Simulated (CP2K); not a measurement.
## TiAu under changes of volume

One of the cells (17.228 Å³/atom); the others are scaled copies at fixed shape and fractional positions:

```xyz
2
Lattice="3.2540 0.0000 0.0000 0.0000 3.2540 0.0000 0.0000 0.0000 3.2540" Properties=species:S:1:pos:R:3 pbc="T T T"
Au    0.0000    0.0000    0.0000
Ti    1.6270    1.6270    1.6270
```

Measurements of this composition are mostly on another form, of space group No. 51.

```yaml
Program: CP2K 2026.2
Functional: r2SCAN
Potentials_or_basis: POTENTIAL_UZH Au GTH-SCAN-q11, Ti GTH-SCAN-q12; TZVP-MOLOPT-SCAN-GTH basis
Density_cutoff: 9184 eV
k_mesh: 8 × 8 × 8
Occupations: fermi-dirac, width 0.05 eV
Spin: no spin polarisation
```

```csv
volume (Å³/atom),energy over the lowest point (meV/atom),pressure (GPa)
16.194,31.28,11.0
16.538,?,?
16.883,2.41,2.9
17.228,0.00,-0.5
17.572,4.48,-3.5
17.917,15.11,-6.2
18.261,31.22,-8.6
```

Task: What does the run at 16.538 Å³/atom give?

Result: Energy over the lowest point 12.53 meV/atom; pressure 6.7 GPa.

Worked out: A Birch-Murnaghan fit of order 3 (a polynomial in V^(-2/3)) to the other rows has its minimum at 17.17 Å³/atom with B0 = V·E''(V) = 162 GPa and B' = 4.6. It gives 12.55 meV/atom at 16.538 Å³/atom, against the run's 12.53, and -dE/dV = 6.6 GPa, against 6.7.

Energies are extrapolated to zero smearing.

Caveats: with these potentials and basis sets, volumes of gold and of layered tellurides can stand 1.5 % and more from those of plane-wave programs; the basis of atomic orbitals isn't converged, which shifts pressures, moduli and gaps.

Time and hardware: 7 timed runs behind this (r2SCAN single point; inputs of 2 atoms) took 1.7 to 2.9 min of wall time each (median 2.7 min), on one thread of Arm Neoverse V2. Launch command: `OMP_NUM_THREADS=1 cp2k.psmp -i tiau_eos.inp -o tiau_eos.out`. The hosts were shared, so the times are rough.
